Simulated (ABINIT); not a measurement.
Write the native input for ABINIT 10.8.3 (patched build) that does the following.

```yaml
Task: band structure
Functional: OLYP
Potentials_or_basis: JTH PAW PBE v2.0
Cutoff: 544 eV
k_mesh: 8 × 8 × 5
Occupations: fermi-dirac, width 0.05 eV
Spin: no spin polarisation
Fine-grid_cutoff: 1088.46 eV
Exchange_and_correlation_inside_the_PAW_spheres: full angular mesh (pawxcdev 0, this build's default; the released program takes 1)
```

Crystal: HfS2.

```xyz
3
Lattice="3.6397 0.0000 0.0000 -1.8198 3.1520 0.0000 0.0000 0.0000 6.0556" Properties=species:S:1:pos:R:3 pbc="T T T"
Hf    0.0000    0.0000    0.0000
S     0.0000    2.1014    1.4294
S     1.8198    1.0507    4.6262
```

The cell is a database's computed one.

These files were run (other wordings do the same):

run.abi

```
# Datasets: ground state, then fixed potential
ndtset 2

# Pseudopotentials
pp_dirpath "./"
pseudos "Hf.GGA_PBE-JTH.xml, S.GGA_PBE-JTH.xml"

# Structure
acell 3*1.0 Angstrom
rprim
     3.6396641800     0.0000000000     0.0000000000
    -1.8198320900     3.1520416411     0.0000000000
     0.0000000000     0.0000000000     6.0555624700
ntypat 2
znucl 72 16
natom 3
typat 1 2 2
xred
     0.0000000000     0.0000000000     0.0000000000
     0.3333333333     0.6666666667     0.2360479500
     0.6666666667     0.3333333333     0.7639520500

# Plane-wave basis
ecut 544.227725 eV
pawecutdg 40.0

# Exchange and correlation
ixc -110131

# Bands and occupations
occopt 3
tsmear 0.00183747

# SCF cycle
nstep 100

# Output
iomode 3
prtwf 0
prteig 0
prtebands 0
prtden1 1
prtvha1 1
prtvclmb1 1
prtpot1 1

# Dataset 1
kptopt1 1
ngkpt1 8 8 5
nshiftk1 1
shiftk1 0.0 0.0 0.0
nband1 16
tolvrs1 1.0e-9

# Dataset 2: bands along G-M-K-G-A-L-H-A
iscf2 -2
getden2 1
nband2 20
nbdbuf2 2
tolwfr2 1.0e-12
kptopt2 -7
ndivsm2 6
prteig2 1
kptbounds2
     0.0000000000     0.0000000000     0.0000000000
     0.5000000000     0.0000000000     0.0000000000
     0.3333333333     0.3333333333     0.0000000000
     0.0000000000     0.0000000000     0.0000000000
     0.0000000000     0.0000000000     0.5000000000
     0.5000000000     0.0000000000     0.5000000000
     0.3333333333     0.3333333333     0.5000000000
     0.0000000000     0.0000000000     0.5000000000
```

Potentials or basis: JTH PAW PBE v2.0.

The run is started by

```bash
$ abinit run.abi > log 2>&1
```

Results of the run:

| Item | Value |
| --- | --- |
| Pressure | 2.1 GPa |
| Largest force | 0.142 eV/Å |
| Band gap on the k mesh | 1.35 eV, indirect (least direct gap 2.06 eV) |
| Band gap along the path | 1.34 eV, indirect (least direct gap 2.11 eV) |
| Valence electrons inside the program's atomic spheres | Hf 9.40; S 3.64 |

Caveat: the PAW data sets were made with another functional, which shifts forces and pressure a little; spin-orbit coupling is left out, which moves the levels of the heavy elements; this functional lacks dispersion, which binds the layers, so the pressure and a relaxed spacing across them are unreliable.

Wall time 120 s on 1 thread of Arm Neoverse V1, on a shared host, peak memory 0.16 GiB.
